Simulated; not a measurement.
**CoPd: the effect of fixed moment**

CoPd:

```
CELL_PARAMETERS angstrom
1.34593 0.77707 4.29392
-1.34593 0.77707 4.29392
0.00000 -1.55415 4.29392
ATOMIC_POSITIONS crystal
Pd 0.50000 0.50000 0.50000
Co 0.00000 0.00000 0.00000
```

The cell comes from a database or a generator and needn't be the stable form of this composition.

Alike in all runs:

| Quantity | Value |
| --- | --- |
| Program | unnamed code |
| Task | single point |
| Functional | PBEsol |
| Potentials or basis | built-in PAW |
| Cutoff | 420 eV (not typed: the program's choice for these potentials) |
| k mesh | 10 × 10 × 10 |
| Occupations | fermi-dirac, width 0.05 eV |

| fixed moment | spin | starting moments | energy over the lowest run (meV/atom) | pressure (GPa) |
| --- | --- | --- | --- | --- |
| 0 | collinear spin, program default start | - | 206.4 | -15.4 |
| 0.5 | collinear spin, ferromagnetic start | [0.0, 0.5] μB | 190.5 | -14.9 |
| 1 | collinear spin, ferromagnetic start | [0.0, 1.0] μB | 137.3 | -13.5 |
| 1.5 | collinear spin, ferromagnetic start | [0.0, 1.5] μB | 58.4 | -11.8 |
| 2 | collinear spin, ferromagnetic start | [0.0, 2.0] μB | 0.0 | -10.3 |
| 2.5 | collinear spin, ferromagnetic start | [0.0, 2.5] μB | 5.7 | -8.8 |
| 3 | collinear spin, ferromagnetic start | [0.0, 3.0] μB | ? | ? |
| 4 | collinear spin, ferromagnetic start | [0.0, 4.0] μB | 758.6 | 3.0 |

**Question.** What does the run with fixed moment 3 give?

**Answer.** Energy over the lowest run 142.7 meV/atom; pressure -5.8 GPa.

Worked out: A parabola through the other rows of the energy over the lowest run, of slope 343 meV/atom per unit of fixed moment there, gives 258.7 meV/atom, against the run's 142.7. A parabola through the other rows of the pressure, of slope 6.59 GPa per unit of fixed moment there, gives -4.9 GPa, against the run's -5.8.

Caveats: the total moment is fixed, so each spin has its own Fermi level; the PAW data sets come from PBE, with cores solved anew for the run's functional, which leaves a small shift of forces and pressure; the thresholds are loose for stress.

Time and hardware: 8 timed runs behind this (PBEsol single point; inputs of 2 atoms) needed 2.3 to 8 s of wall time each (median 5.2 s), on 2 threads of Intel Xeon Platinum 8488C (Sapphire Rapids). Launch command: `dft run input.yaml --threads 2 --pin off --max-ram 5632MiB --backend cpu --events-out ev --progress --plain --runs-dir out`. The hosts were shared with other jobs. The program was a development build.
